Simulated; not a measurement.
## Field gradients of HfI₄ from run to run

Cell of run 1: a computed structure from the Materials Project (it need not be an observed phase), taken as it stands.

```yaml
crystal:
  lattice:
    - [6.09187, -6.07422, 0.00000]
    - [6.09187, 6.07422, 0.00000]
    - [-5.74235, 0.00000, 11.74378]
  atoms:
    - { symbol: Hf, position: [0.21291, 0.93922, 0.62421] }
    - { symbol: Hf, position: [0.93922, 0.21291, 0.12421] }
    - { symbol: Hf, position: [0.78709, 0.06078, 0.37579] }
    - { symbol: Hf, position: [0.06078, 0.78709, 0.87579] }
    - { symbol: I, position: [0.17175, 0.94802, 0.11738] }
    - { symbol: I, position: [0.71559, 0.95102, 0.13374] }
    - { symbol: I, position: [0.04898, 0.28441, 0.36626] }
    - { symbol: I, position: [0.18104, 0.42404, 0.13737] }
    - { symbol: I, position: [0.57596, 0.81896, 0.36263] }
    - { symbol: I, position: [0.28441, 0.04898, 0.86626] }
    - { symbol: I, position: [0.58981, 0.30479, 0.38944] }
    - { symbol: I, position: [0.05198, 0.82825, 0.38262] }
    - { symbol: I, position: [0.81896, 0.57596, 0.86263] }
    - { symbol: I, position: [0.42404, 0.18104, 0.63737] }
    - { symbol: I, position: [0.30479, 0.58981, 0.88944] }
    - { symbol: I, position: [0.69521, 0.41019, 0.11056] }
    - { symbol: I, position: [0.82825, 0.05198, 0.88262] }
    - { symbol: I, position: [0.41019, 0.69521, 0.61056] }
    - { symbol: I, position: [0.94802, 0.17175, 0.61738] }
    - { symbol: I, position: [0.95102, 0.71559, 0.63374] }
```

Atom numbers follow the list; atoms alike are taken as one site, whose name carries the number of the first.

Relaxed positions (PBE, cell held):

```
CELL_PARAMETERS angstrom
6.09187 -6.07422 0.00000
6.09187 6.07422 0.00000
-5.74235 0.00000 11.74378
ATOMIC_POSITIONS crystal
Hf 0.21247 0.93965 0.62467
Hf 0.93965 0.21247 0.12467
Hf 0.78753 0.06035 0.37533
Hf 0.06035 0.78753 0.87533
I 0.17294 0.94778 0.11749
I 0.71738 0.94798 0.13287
I 0.05202 0.28262 0.36713
I 0.18261 0.42515 0.13843
I 0.57485 0.81739 0.36157
I 0.28262 0.05202 0.86713
I 0.59074 0.30674 0.38882
I 0.05222 0.82706 0.38251
I 0.81739 0.57485 0.86157
I 0.42515 0.18261 0.63843
I 0.30674 0.59074 0.88882
I 0.69326 0.40926 0.11118
I 0.82706 0.05222 0.88251
I 0.40926 0.69326 0.61118
I 0.94778 0.17294 0.61749
I 0.94798 0.71738 0.63287
```

All runs are DFT with the program (plane waves and PAW, scalar-relativistic unless spin–orbit coupling is named, Γ-centred meshes, Fermi–Dirac smearing where given) in this cell.

Run 1: PBE, atoms as given; 420 eV, 4×4×3 k-points, smearing 0.01 eV.
Run 2: r2SCAN, atoms as given; 500 eV, 4×4×3 k-points, smearing 0.01 eV.
Run 3: PBE, atoms relaxed; 420 eV, 4×4×3 k-points, smearing 0.01 eV.
Run 4: r2SCAN, at the relaxed atoms; 500 eV, 4×4×3 k-points, smearing 0.01 eV.
Run 5: r2SCAN, atoms relaxed; 500 eV, 4×4×3 k-points, smearing 0.01 eV.

```tsv
run	Hf V_zz (η)	I5 V_zz (η)	I6 V_zz (η)	I8 V_zz (η)	I11 V_zz (η)
1	-6.61 (0.54)	-26.5 (0.50)	-26.2 (0.52)	17.84 (0.55)	17.46 (0.49)
2	?	?	?	?	?
3	-6.66 (0.53)	-26.8 (0.48)	-26.5 (0.48)	18.71 (0.51)	18.29 (0.45)
4	-6.57 (0.53)	-26.9 (0.49)	-26.7 (0.49)	20.0 (0.44)	19.65 (0.39)
5	-6.44 (0.53)	-26.8 (0.50)	-26.5 (0.50)	19.65 (0.46)	19.28 (0.41)
```

V_zz in 10²¹ V/m².

(1) Estimate the row of run 2.

Results:

(1) Hf: -6.51 (0.54); I5: -26.5 (0.52); I6: -26.3 (0.53); I8: 19.18 (0.48); I11: 18.83 (0.42). It lies nearest to run 5, from whose tensors on these sites it differs by 0.62 at most (largest principal value of the difference, on I6). Taken one at a time, the functional (r2SCAN with its higher cutoff) moves the tensors on these sites by up to 1.44 (largest principal value of the change, on I11), the positions of the atoms (as given or relaxed) by 0.94 (I6).

Without spin–orbit coupling the gradients at and beside Hf and I can be off by some per cent, at some sites by more. With these PAW files V_zz is typically within 2 to 3 % of all-electron values, but misses above 10 % occur on I.

Run times: 5 timed runs behind this (inputs of 20 atoms) needed 3.6 to 16 min of wall time each (median 6.4 min), on 4 threads of Arm Neoverse N1. Launch command: `dft run input.yaml --threads 4 --pin off --max-ram 8192MiB --backend cpu --events-out ev --progress --plain --runs-dir out`. The hosts were shared with other jobs. The program was a development build.
